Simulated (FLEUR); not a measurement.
# Ag2O (P-3m1) in FLEUR: a series of runs

The runs below take Ag2O through equation of state, with PBE.

Everything below comes from runs of FLEUR MaX-R8.1 (later development tree). Logs are shortened: lines on timing, memory, paths and dates and some standing lists are left out, and cuts for length are marked.

**1. The crystal as given**

It takes space group P-3m1 (No. 164, trigonal). Conventional cell: a = 3.215 Å, b = 3.215 Å, c = 4.989 Å, α = 90.00°, β = 90.00°, γ = 120.00°. Ag (site symmetry 3m) has 3 O at 2.35 Å as nearest neighbours. Around O (site symmetry -3m) lie 6 Ag at 2.35 Å.

The cell comes from a database or a generator and needn't be the stable form of this composition.

**2. Equation of state, PBE, 14.00 Å³/atom (volume scaled by 0.94)**

inp.xml reads:

```xml
<?xml version="1.0" encoding="UTF-8" standalone="no"?>
<fleurInput fleurInputVersion="0.39">
   <comment>
      Ag2O                                                                                                
   </comment>
   <calculationSetup>
      <cutoffs Kmax="4.59" Gmax="14.2" GmaxXC="14.2" numbands="0"/>
      <scfLoop itmax="60" minDistance="0.00001" maxIterBroyd="15" imix="Anderson" alpha="0.05" precondParam="0.0" spinf="2.0" sdNocoIR="T"/>
      <coreElectrons ctail="T" frcor="F" kcrel="0" coretail_lmax="0"/>
      <xcFunctional name="pbe" relativisticCorrections="F"/>
      <magnetism jspins="1"/>
      <soc l_soc="F" theta="0.0" phi="0.0" spav="F"/>
      <expertModes spex="0" secvar="F"/>
      <geometryOptimization l_f="F" forcealpha="1.0" forcemix="BFGS" epsdisp="0.0005" epsforce="0.0002"/>
      <ldaU l_linMix="F" mixParam="0.05" spinf="1.0"/>
   </calculationSetup>
   <cell>
      <bzIntegration valenceElectrons="44.0" mode="hist" fermiSmearingEnergy="0.00183747">
         <kPointListSelection listName="default-1"/>
         <!-- k-points included here -->
         <xi:include xmlns:xi="http://www.w3.org/2001/XInclude" href="kpts.xml"> </xi:include>
      </bzIntegration>
      <!-- symmetry operations included here -->
      <xi:include xmlns:xi="http://www.w3.org/2001/XInclude" href="sym.xml"> </xi:include>
      <bulkLattice scale="0.9795861087">
         <bravaisMatrix>
            <row-1>    6.0763539045251083     0.0000000000000000     0.0000000000000000</row-1>
            <row-2>   -3.0381769521680679     5.2622768437253544     0.0000000000000000</row-2>
            <row-3>    0.0000000000000000     0.0000000000000000     9.4269875896949547</row-3>
         </bravaisMatrix>
      </bulkLattice>
   </cell>
   <atomSpecies>
      <species name="Silver (Ag)" element="Ag" atomicNumber="47">
         <mtSphere radius="2.41" gridPoints="823" logIncrement="0.016"/>
         <atomicCutoffs lmax="10" lnonsphr="8"/>
         <electronConfig flipSpins="F">
            <coreConfig>(1s1/2) (2s1/2) (2p1/2) (2p3/2) (3s1/2) (3p1/2) (3p3/2) (3d3/2) (3d5/2)</coreConfig>
            <valenceConfig>(4s1/2) (4p1/2) (4p3/2) (5s1/2) (4d3/2) (4d5/2)</valenceConfig>
            <stateOccupation state="(5s1/2)" spinUp="0.500000" spinDown="0.500000"/>
         </electronConfig>
         <energyParameters s="5" p="5" d="4" f="4"/>
         <lo type="SCLO" l="0" n="4" eDeriv="0"/>
         <lo type="SCLO" l="1" n="4" eDeriv="0"/>
         <lo type="SCLO" l="1" n="4" eDeriv="1"/>
         <lo type="SCLO" l="2" n="4" eDeriv="2"/>
         <lo type="SCLO" l="3" n="4" eDeriv="2"/>
      </species>
      <species name="Oxygen (O)" element="O" atomicNumber="8">
         <mtSphere radius="1.57" gridPoints="537" logIncrement="0.02"/>
         <atomicCutoffs lmax="8" lnonsphr="6"/>
         <electronConfig flipSpins="F">
            <coreConfig>(1s1/2)</coreConfig>
            <valenceConfig>(2s1/2) (2p1/2) (2p3/2)</valenceConfig>
            <stateOccupation state="(2p1/2)" spinUp="0.666667" spinDown="0.666667"/>
            <stateOccupation state="(2p3/2)" spinUp="1.333333" spinDown="1.333333"/>
         </electronConfig>
         <energyParameters s="2" p="2" d="3" f="4"/>
         <lo type="SCLO" l="0" n="2" eDeriv="2"/>
         <lo type="SCLO" l="1" n="2" eDeriv="2"/>
         <lo type="SCLO" l="2" n="3" eDeriv="2"/>
      </species>
   </atomSpecies>
   <atomGroups>
      <atomGroup species="Silver (Ag)">
         <relPos label="                   1">1.000/3.000 -1.000/3.000 -.2873790000</relPos>
         <relPos label="                   2">-1.000/3.000 1.000/3.000 .2873790000</relPos>
         <force calculate="T" relaxXYZ="TTT"/>
      </atomGroup>
      <atomGroup species="Oxygen (O)">
         <relPos label="                   3">.0000000000 .0000000000 .0000000000</relPos>
         <force calculate="T" relaxXYZ="TTT"/>
      </atomGroup>
   </atomGroups>
   <output dos="F" band="F" slice="F">
      <checks vchk="F" cdinf="F"/>
      <bandDOS minEnergy="-.5*Htr" maxEnergy="0.5*Htr" sigma="0.015" storeEVData="T"/>
      <vacuumDOS vacdos="F" integ="F" star="F" nstars="0" locx1="0.0" locy1="0.0" locx2="0.0" locy2="0.0" nstm="0" tworkf="0.0"/>
      <unfoldingBand unfoldBand="F" supercellX="1" supercellY="1" supercellZ="1"/>
      <plotting iplot="0" polar="F">
         <plot TwoD="T" vec1="  1.0  0.0  0.0" vec2="  0.0  1.0  0.0" vec3="  0.0  0.0  1.0" zero="  0.0  0.0  0.0" file="plot"/>
      </plotting>
      <chargeDensitySlicing numkpt="0" minEigenval="0.0" maxEigenval="0.0" nnne="0" pallst="F"/>
      <specialOutput eonly="F"/>
      <moessbauerParams electricFieldGradient="T" isomerShift="T" coreHyperfine="T" valenceHyperfine="T"/>
      <magneticCircularDichroism mcd="F" energyLo="-10.0" energyUp="0.0"/>
   </output>
  <!-- We include the file relax.xml here to enable relaxations (see documentation) -->
  <xi:include xmlns:xi="http://www.w3.org/2001/XInclude" href="relax.xml"> <xi:fallback/> </xi:include>
</fleurInput>
```

Potentials or basis: all-electron, FLAPW.

Run with:

```bash
$ inpgen -f crystal.txt -profile fastHighL
$ # inp.xml edited to the form shown
$ fleur_MPI
```

The log of the run:

```text
Welcome to FLEUR        (www.flapw.de)
      MaX-Release 8.1          (www.max-centre.eu)

 ========== k-point set info ==========
 Selected k-point list: default-1
 k-point list type: mesh
 10 x 10 x 6
 Number of k points: 72

 ------------Calculation Setup---------------------------
 Number of MPI-tasks      :            1
 Number of PE/node        :            1
 Number of OMP-threads    :            1
 Most efficient MPI parallelization for:
           1           2           3           4           6           8           9          12          18          24          36          72
 Additional eigenvalue parallelization possible
 Number of basis functions:          599
 Approximate size of matrices (H+S) per k-point:         0.005 GB
 --------------------------------------------------------
 Iteration:     1   Distance:      23.71623236 me/bohr^3
 Iteration:     2   Distance:      18.79045695 me/bohr^3
 Iteration:     3   Distance:       6.36835631 me/bohr^3
 Iteration:     4   Distance:       7.81703333 me/bohr^3
 Iteration:     5   Distance:       3.06146772 me/bohr^3
 Iteration:     6   Distance:       1.57566135 me/bohr^3
 Iteration:     7   Distance:       0.85660416 me/bohr^3
 Iteration:     8   Distance:       0.15251392 me/bohr^3
 Iteration:     9   Distance:       0.13253852 me/bohr^3
 Iteration:    10   Distance:       0.04396429 me/bohr^3
 Iteration:    11   Distance:       0.03126302 me/bohr^3
 Iteration:    12   Distance:       0.00335839 me/bohr^3
 Iteration:    13   Distance:       0.00240964 me/bohr^3
 Iteration:    14   Distance:       0.00039836 me/bohr^3
 Iteration:    15   Distance:       0.00008108 me/bohr^3
 Iteration:    16   Distance:       0.00006781 me/bohr^3
 Iteration:    17   Distance:       0.00004368 me/bohr^3
 Iteration:    18   Distance:       0.00001012 me/bohr^3
 Iteration:    19   Distance:       0.00000431 me/bohr^3

 ********************************************************************
 Run finished successfully
 Stop message:
   all done
 ********************************************************************
```

Run time: 2.4 min. Hardware: 1 thread of Arm Neoverse V1, shared host; peak memory 0.09 GiB.

Results:

```
Free energy                                           : -291428.3943 eV
Band gap on the k mesh                                : none (metal or under the smearing width)
Valence electrons inside the program's atomic spheres : Ag 17.49; O 4.94 (radii Ag 2.41, O 1.57 bohr)
```

**3. Equation of state, PBE, 14.29 Å³/atom (volume scaled by 0.96)**

Changes to inp.xml since step 2:

```diff
@@ -24,3 +24,3 @@
       <xi:include xmlns:xi="http://www.w3.org/2001/XInclude" href="sym.xml"> </xi:include>
-      <bulkLattice scale="0.9795861087">
+      <bulkLattice scale="0.9864848297">
          <bravaisMatrix>
```

Potentials or basis: all-electron, FLAPW.

Run with:

```bash
$ inpgen -f crystal.txt -profile fastHighL
$ # inp.xml edited to the form shown
$ fleur_MPI
```

It took 2.5 min on 1 thread of Arm Neoverse V1, shared host; peak memory 0.09 GiB.

The run converged. Its results:

```yaml
Free_energy: -291428.4206 eV
Band_gap_on_the_k_mesh: none (metal or under the smearing width)
Valence_electrons_inside_the_program's_atomic_spheres: Ag 17.47; O 4.93 (radii Ag 2.41, O 1.57 bohr)
```

**4. Equation of state, PBE, 14.59 Å³/atom (volume scaled by 0.98)**

Changes to inp.xml since step 3:

```diff
@@ -24,3 +24,3 @@
       <xi:include xmlns:xi="http://www.w3.org/2001/XInclude" href="sym.xml"> </xi:include>
-      <bulkLattice scale="0.9864848297">
+      <bulkLattice scale="0.9932883884">
          <bravaisMatrix>
```

Run with:

```bash
$ inpgen -f crystal.txt -profile fastHighL
$ # inp.xml edited to the form shown
$ fleur_MPI
```

Run time: 2.4 min. Hardware: 1 thread of Arm Neoverse V1, shared host; peak memory 0.09 GiB.

The run converged. Its results:

| Quantity | Value |
| --- | --- |
| Free energy | -291428.4328 eV |
| Band gap on the k mesh | none (metal or under the smearing width) |
| Valence electrons inside the program's atomic spheres | Ag 17.45; O 4.92 (radii Ag 2.41, O 1.57 bohr) |

**5. Equation of state, PBE, 14.89 Å³/atom**

Changes to inp.xml since step 4:

```diff
@@ -24,3 +24,3 @@
       <xi:include xmlns:xi="http://www.w3.org/2001/XInclude" href="sym.xml"> </xi:include>
-      <bulkLattice scale="0.9932883884">
+      <bulkLattice scale="1.0000000000">
          <bravaisMatrix>
```

Run with:

```bash
$ inpgen -f crystal.txt -profile fastHighL
$ # inp.xml edited to the form shown
$ fleur_MPI
```

It took 2.8 min on 1 thread of Arm Neoverse V1, shared host; peak memory 0.09 GiB.

Results (log left out):

| Item | Value |
| --- | --- |
| Free energy | -291428.4324 eV |
| Band gap on the k mesh | none (metal or under the smearing width) |
| Valence electrons inside the program's atomic spheres | Ag 17.44; O 4.91 (radii Ag 2.41, O 1.57 bohr) |

**6. Equation of state, PBE, 15.19 Å³/atom (volume scaled by 1.02)**

Changes to inp.xml since step 5:

```diff
@@ -24,3 +24,3 @@
       <xi:include xmlns:xi="http://www.w3.org/2001/XInclude" href="sym.xml"> </xi:include>
-      <bulkLattice scale="1.0000000000">
+      <bulkLattice scale="1.0066227096">
          <bravaisMatrix>
```

Potentials or basis: all-electron, FLAPW.

Run with:

```bash
$ inpgen -f crystal.txt -profile fastHighL
$ # inp.xml edited to the form shown
$ fleur_MPI
```

It took 2.9 min on 1 thread of Arm Neoverse V1, shared host; peak memory 0.09 GiB.

Results (log left out):

| Property | Result |
| --- | --- |
| Free energy | -291428.4208 eV |
| Band gap on the k mesh | none (metal or under the smearing width) |
| Valence electrons inside the program's atomic spheres | Ag 17.43; O 4.90 (radii Ag 2.41, O 1.57 bohr) |

**7. Equation of state, PBE, 15.48 Å³/atom (volume scaled by 1.04)**

Changes to inp.xml since step 6:

```diff
@@ -24,3 +24,3 @@
       <xi:include xmlns:xi="http://www.w3.org/2001/XInclude" href="sym.xml"> </xi:include>
-      <bulkLattice scale="1.0066227096">
+      <bulkLattice scale="1.0131594038">
          <bravaisMatrix>
```

Run with:

```bash
$ inpgen -f crystal.txt -profile fastHighL
$ # inp.xml edited to the form shown
$ fleur_MPI
```

It took 3 min on 1 thread of Arm Neoverse V1, shared host; peak memory 0.09 GiB.

The run converged. Its results:

```yaml
Free_energy: -291428.3993 eV
Band_gap_on_the_k_mesh: none (metal or under the smearing width)
Valence_electrons_inside_the_program's_atomic_spheres: Ag 17.41; O 4.89 (radii Ag 2.41, O 1.57 bohr)
```

**8. Equation of state, PBE, 15.78 Å³/atom (volume scaled by 1.06)**

Changes to inp.xml since step 7:

```diff
@@ -24,3 +24,3 @@
       <xi:include xmlns:xi="http://www.w3.org/2001/XInclude" href="sym.xml"> </xi:include>
-      <bulkLattice scale="1.0131594038">
+      <bulkLattice scale="1.0196128224">
          <bravaisMatrix>
```

Run with:

```bash
$ inpgen -f crystal.txt -profile fastHighL
$ # inp.xml edited to the form shown
$ fleur_MPI
```

It took 3.1 min on 1 thread of Arm Neoverse V1, shared host; peak memory 0.09 GiB.

Results (log left out):

* Free energy: -291428.3697 eV
* Band gap on the k mesh: none (metal or under the smearing width)
* Valence electrons inside the program's atomic spheres: Ag 17.40; O 4.88 (radii Ag 2.41, O 1.57 bohr)

**9. Equation of state, PBE**

Potentials or basis: all-electron, FLAPW.

No new run: the results of the series are fitted here.

Results:

| Property | Result |
| --- | --- |
| Equilibrium volume | 14.73 Å³/atom |
| Bulk modulus at fixed shape and positions | 105 GPa |
| Pressure derivative of the bulk modulus | 5.5 (rough: it moves with the points fitted) |

Energy against volume, from the lowest point:
```
volume (Å³/atom)  energy (meV/atom)
          13.996              12.84
          14.294               4.05
          14.591               0.00
          14.889               0.14
          15.187               4.01
          15.485              11.17
          15.783              21.04
```

Caveat: the cell was scaled at fixed shape and fractional positions, which overstates the stiffness of a crystal with free parameters, most of all of layers and chains.
